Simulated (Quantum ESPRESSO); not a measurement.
Crystal: MgTl.

```
CELL_PARAMETERS angstrom
3.62800 0.00000 0.00000
0.00000 3.62800 0.00000
0.00000 0.00000 3.62800
ATOMIC_POSITIONS crystal
Tl 0.50000 0.50000 0.50000
Mg 0.00000 0.00000 0.00000
```

| Item | Value |
| --- | --- |
| Program | Quantum ESPRESSO 7.5 |
| Task | single point |
| Functional | PBE |
| Potentials or basis | SSSP 1.3 efficiency PBE |
| Cutoff | 748 eV |
| Density cutoff | 5987 eV |
| k mesh | 7 × 7 × 7 |
| Occupations | fermi-dirac, width 0.05 eV |
| Spin | no spin polarisation |

On this cell: pressure 1.0 GPa; largest force zero by symmetry; band gap on the k mesh none (metal or under the smearing width).

The same run follows on a disturbed copy (atoms moved at random, drawn with an rms of 0.05 Å):

```
CELL_PARAMETERS angstrom
3.62800 0.00000 0.00000
0.00000 3.62800 0.00000
0.00000 0.00000 3.62800
ATOMIC_POSITIONS crystal
Tl 0.49819 0.50167 0.49561
Mg 0.99246 0.00681 0.00987
```

Q: What changes?

A: The energy (extrapolated to zero smearing) moves by +1.5 meV/atom; pressure 1.0 GPa; largest force 0.105 eV/Å; band gap on the k mesh none (metal or under the smearing width).

Forces in eV/Å, atoms in the order of the input:
```
Tl  -0.037  0.033  0.092
Mg   0.037 -0.033 -0.092
```

Cost: of two timed runs behind this (PBE single point; inputs of 2 atoms), the shorter took 19 s of wall time and the longer 1.7 min, on one thread of Arm Neoverse V1. Launch command of the longer: `OMP_NUM_THREADS=1 pw.x -in pw.in > pw.out`. The hosts were shared, so the times are rough.
